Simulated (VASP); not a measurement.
# InAs (P6_3mc) in VASP: notebook

Aim: see how the results for InAs move with the level of theory and the settings. Levels: PBE, LDA, PBEsol. Tasks: single point, relaxation of cell and atoms.

Everything below comes from runs of VASP 6.6.1. Logs are shortened: lines on timing, memory, paths and dates and some standing lists are left out, and cuts for length are marked.

## Step 1: Starting point

It takes space group P6_3mc (No. 186, hexagonal). The conventional cell has a = 4.311 Å, b = 4.311 Å, c = 7.089 Å, α = 90.00°, β = 90.00°, γ = 120.00°. In (site symmetry 3m) is surrounded by 4 As at 2.64 to 2.65 Å. As (site symmetry 3m) is surrounded by 4 In at 2.64 to 2.65 Å.

Measurements of this composition are mostly on another form, of space group No. 216.

## Step 2: Single point, PBE

INCAR reads:

```
PREC = Accurate
ENCUT = 520
EDIFF = 1E-6
ISMEAR = 0
SIGMA = 0.011
LREAL = False
LASPH = True
NELM = 60
ALGO = Fast
ISIF = 2
LWAVE = False
LCHARG = True
GGA = PE
LELF = True
LVHAR = True
```

KPOINTS reads:

```
regular mesh
0
Gamma
  7 7 4
```

POSCAR reads:

```
InAs
1.0
    4.3113997005      0.0000000000      0.0000000000
   -2.1556998503      3.7337816665      0.0000000000
    0.0000000000      0.0000000000      7.0887855800
In As
2 2
Direct
    0.3333333333      0.6666666667      0.0005881400
    0.6666666667      0.3333333333      0.5005881400
    0.3333333333      0.6666666667      0.3749118600
    0.6666666667      0.3333333333      0.8749118600
```

Potentials or basis: VASP PAW PBE potentials, release 64 (In_d, As).

Command:

```console
$ cat potpaw_PBE.64/In_d/POTCAR potpaw_PBE.64/As/POTCAR > POTCAR
$ mpirun -np 1 vasp_std > vasp.out
```

OUTCAR:

```text
PREC = Accurate
   ENCUT = 520
   EDIFF = 1E-6
   ISMEAR = 0
   LREAL = False
   LASPH = True
   NELM = 60
   ISIF = 2
   GGA = PE

 ion  position               nearest neighbor table
   1  0.333  0.667  0.001-   4 2.64   4 2.64   4 2.64   3 2.65
   2  0.667  0.333  0.501-   3 2.64   3 2.64   3 2.64   4 2.65
   3  0.333  0.667  0.375-   2 2.64   2 2.64   2 2.64   1 2.65
   4  0.667  0.333  0.875-   1 2.64   1 2.64   1 2.64   2 2.65

  LATTYP: Found a hexagonal cell.
 ALAT       =     4.3113997005
 C/A-ratio  =     1.6441958697

  Lattice vectors:

 A1 = (   4.3113997005,   0.0000000000,   0.0000000000)
 A2 = (  -2.1556998503,   3.7337816665,   0.0000000000)
 A3 = (   0.0000000000,   0.0000000000,   7.0887855800)

Analysis of symmetry for initial positions (statically):
=====================================================================
 Subroutine PRICEL returns:
 Original cell was already a primitive cell.

 Routine SETGRP: Setting up the symmetry group for a
 hexagonal supercell.

 Subroutine GETGRP returns: Found 12 space group operations
 (whereof  6 operations were pure point group operations)
 out of a pool of 24 trial point group operations.

The static configuration has the point symmetry C_3v.
 The point group associated with its full space group is C_6v.

Analysis of symmetry for dynamics (positions and initial velocities):
=====================================================================
 Subroutine PRICEL returns:
 Original cell was already a primitive cell.

 Routine SETGRP: Setting up the symmetry group for a
 hexagonal supercell.

 Subroutine GETGRP returns: Found 12 space group operations
 (whereof  6 operations were pure point group operations)
 out of a pool of 24 trial point group operations.

The dynamic configuration has the point symmetry C_3v.
 The point group associated with its full space group is C_6v.

 Subroutine INISYM returns: Found 12 space group operations
 (whereof  6 operations are pure point group operations),
 and found     1 'primitive' translations

----------------------------------------------------------------------------------------

                                     Primitive cell

  volume of cell :     114.1140

  direct lattice vectors                    reciprocal lattice vectors
     4.311399700  0.000000000  0.000000000     0.231943236  0.133912490  0.000000000
    -2.155699850  3.733781667  0.000000000     0.000000000  0.267824980  0.000000000
     0.000000000  0.000000000  7.088785580     0.000000000  0.000000000  0.141067887

  length of vectors
[... 89 lines left out ...]
   IBRION =     -1    ionic relax: 0-MD 1-quasi-New 2-CG
   NFREE  =      0    steps in history (QN), initial steepest desc. (CG)
   ISIF   =      2    stress and relaxation
   ISYM   =      2    0-nonsym 1-usesym 2-fastsym
   POTIM  = 0.5000    time-step for ionic-motion
   TEBEG  =    0.0;   TEEND  =   0.0 temperature during run
   PSTRESS=    0.0 pullay stress
   NELECT =      36.0000    total number of electrons
   NUPDOWN=      -1.0000    fix difference up-down
   EMIN   =  10.00;   EMAX   =-10.00  energy-range for DOS
   EFERMI =   0.00;   METHOD = LEGACY
   ISMEAR =     0;   SIGMA  =   0.01  broadening in eV -4-tet -1-fermi 0-gaus
   EFERMI_NEDOS =   21; number of points for ismear=-14 and -15
   IALGO  =     68    algorithm
   IMIX   =      4    mixing-type and parameters
     AMIX     =   0.40;   BMIX     =  1.00
     AMIX_MAG =   1.60;   BMIX_MAG =  1.00
  volume/ion in A,a.u.               =      28.53       192.52
  Fermi-wavevector in a.u.,A,eV,Ry     =   1.114455  2.106015 16.898580  1.242011
  Thomas-Fermi vector in A             =   2.251050
   LORBIT       =      0    0 simple, 1 ext, 2 COOP (PROOUT), +10 PAW based schemes
   GGA     = PE    functional components
   LHFCALC =     F    Hartree Fock is set to
   AEXX    =    0.0000 exact exchange contribution
   IVDW    =     0    specifies the selected vdW correction
   LEPSILON=     F    determine dielectric tensor
   LRPA    =     F    only Hartree local field effects (RPA)
 non-spin polarized calculation
 RMM-DIIS sequential band-by-band and
 Gauss-broadening in eV      SIGMA  =   0.01
  energy-cutoff  :      520.00
  volume of cell :      114.11
 maximum number of plane-waves:      3091
   NGX = 17   NGY = 17   NGZ = 27

 number of electron      36.0000008 magnetization

 Free energy of the ion-electron system (eV)
  ---------------------------------------------------
  ext. energy  EPLUGINS =         0.00000000
  ---------------------------------------------------
  free energy    TOTEN  =       -15.37071398 eV

  energy without entropy =      -15.37065066  energy(sigma->0) =      -15.37068232

 E-fermi :   4.2454     XC(G=0):  -8.9481

 val. band max:        4.2454471876   @ k =   0.0000   0.0000   0.0000
 cond. band min:       4.2454472011   @ k =   0.0000   0.0000   0.0000
 fundamental gap:      0.0000000135
 Fermi energy:         4.2454471943

 k-point     1 :       0.0000    0.0000    0.0000
  band No.  band energies     occupation
      1     -10.2480      2.00000
      2     -10.1400      2.00000
      3     -10.1359      2.00000
      4     -10.1359      2.00000
      5     -10.1182      2.00000
      6     -10.1182      2.00000
[... 589 lines left out ...]
     21       8.8222      0.00000
     22       8.8225      0.00000

------------------------ aborting loop because EDIFF is reached ----------------------------------------

  FORCE on cell =-STRESS in cart. coord.  units (eV):
  Direction    XX          YY          ZZ          XY          YZ          ZX
  --------------------------------------------------------------------------------------
  -------------------------------------------------------------------------------------
  Total        1.4715730      1.4715730      1.4218228     -0.0000000      0.0000000     -0.0000000
  in kB       20.6610961     20.6610961     19.9625958     -0.0000000      0.0000000     -0.0000000
  external PRESSURE =      20.4282627 kB  Pullay stress =       0.0000000 kB

 VOLUME and BASIS-vectors are now :
 -----------------------------------------------------------------------------
  energy-cutoff  :      520.00
  volume of cell :      114.11
      direct lattice vectors                 reciprocal lattice vectors
     4.311399700  0.000000000  0.000000000     0.231943236  0.133912490  0.000000000
    -2.155699850  3.733781667  0.000000000     0.000000000  0.267824980  0.000000000
     0.000000000  0.000000000  7.088785580     0.000000000  0.000000000  0.141067887

 POSITION                                       TOTAL-FORCE (eV/Angst)
 -----------------------------------------------------------------------------------
     -0.00000      2.48919      0.00417        -0.000000     -0.000000      0.010250
      2.15570      1.24459      3.54856         0.000000      0.000000      0.010250
     -0.00000      2.48919      2.65767         0.000000      0.000000     -0.010250
      2.15570      1.24459      6.20206        -0.000000     -0.000000     -0.010250
 -----------------------------------------------------------------------------------
    total drift:                               -0.000000      0.000000      0.000403

  FREE ENERGIE OF THE ION-ELECTRON SYSTEM (eV)
  ---------------------------------------------------
  free  energy   TOTEN  =       -15.3707139825 eV

  energy  without entropy=      -15.3706506551  energy(sigma->0) =      -15.37068232
```

Wall time 55 s (1 thread of Intel Xeon Platinum 8488C (Sapphire Rapids), shared host); peak memory 0.24 GiB.

What came out:

```
Free energy            : -15.3707 eV
Pressure               : 2.0 GPa
Largest force          : 0.010 eV/Å
Band gap on the k mesh : none (metal or under the smearing width)
```

Forces in eV/Å, atoms in the order of the input:
```
In   0.000  0.000  0.010
In   0.000  0.000  0.010
As   0.000  0.000 -0.010
As   0.000  0.000 -0.010
```

Levels at points of the mesh, in eV from the Fermi level:
```
           k point  band 15  band 16  band 17  band 18  band 19  band 20  band 21  band 22
(0.00, 0.00, 0.00)    -1.01    -0.35    -0.09     0.00     0.00     0.67     3.74     3.74
(0.00, 0.00, 0.50)    -0.56    -0.56    -0.56    -0.56     1.21     1.21     4.37     4.38
```

Caveat: this crystal is a semiconductor, whose small gap the functional closes, so the metal is an error of the method.

## Step 3: Relaxation of cell and atoms, PBE

INCAR reads:

```
PREC     = Accurate       # precision mode
ENCUT    = 600            # plane-wave cutoff, eV
EDIFF    = 1E-7           # SCF threshold, eV
ISMEAR   = -1             # smearing method
SIGMA    = 0.05           # smearing width, eV
LREAL    = False          # projectors in reciprocal space
LASPH    = True           # aspherical terms in the spheres
NELM     = 100            # most SCF steps
ALGO     = Normal         # electronic algorithm
ISIF     = 3              # what is computed and relaxed
LWAVE    = False          # write WAVECAR
LCHARG   = False          # write CHGCAR
GGA      = PE             # functional
IBRION   = 2              # ionic algorithm
NSW      = 60             # ionic steps
EDIFFG   = -0.01          # ionic threshold
```

KPOINTS is that of step 2.

POSCAR is that of step 2.

Potentials or basis: VASP PAW PBE potentials, release 64 (In_d, As).

Command:

```console
$ cat potpaw_PBE.64/In_d/POTCAR potpaw_PBE.64/As/POTCAR > POTCAR
$ mpirun -np 1 vasp_std > vasp.out
```

It took 3.3 min on 1 thread of Intel Xeon Platinum 8488C (Sapphire Rapids), shared host; peak memory 0.3 GiB.

It converged, with:

| Item | Value |
| --- | --- |
| Free energy | -15.3988 eV |
| Relaxed volume | 29.64 Å³/atom |
| Relaxed cell | a = 4.367 Å, b = 4.367 Å, c = 7.178 Å, α = 90.00°, β = 90.00°, γ = 120.00° |
| Space group after relaxing (to 0.05 Å) | P6_3mc (No. 186) |
| Energy gained by relaxing | 6.8 meV/atom |
| Ionic steps | 3 |
| Pressure after relaxing | 0.0 GPa |
| Largest force after relaxing | 0.007 eV/Å |
| Band gap on the k mesh | none (metal or under the smearing width) |

Forces on the atoms (eV/Å):
```
In   0.000  0.000 -0.007
In   0.000  0.000 -0.007
As   0.000  0.000  0.007
As   0.000  0.000  0.007
```

The path:
```csv
step,energy change (eV),largest force (eV/Å),pressure (GPa),volume (Å³)
1,0.0000,0.0087,2.04,114.11
2,-0.0239,0.0125,-0.64,120.21
3,-0.0273,0.0074,0.01,118.56
```

Final structure:
```
CELL_PARAMETERS angstrom
4.36736 0.00000 0.00000
-2.18368 3.78225 0.00000
0.00000 0.00000 7.17754
ATOMIC_POSITIONS crystal
In 0.33333 0.66667 0.00063
In 0.66667 0.33333 0.50063
As 0.33333 0.66667 0.37487
As 0.66667 0.33333 0.87487
```

Levels at points of the mesh, in eV from the Fermi level:
```tsv
k point	band 16	band 17	band 18	band 19	band 20	band 21
(0.00, 0.00, 0.00)	-0.56	-0.12	-0.02	-0.02	0.58	3.70
(0.00, 0.00, 0.50)	-0.55	-0.55	-0.55	1.09	1.09	4.32
```

Caveat: this crystal is a semiconductor, whose small gap the functional closes, so the metal is an error of the method.

[end of part 1 of 3]
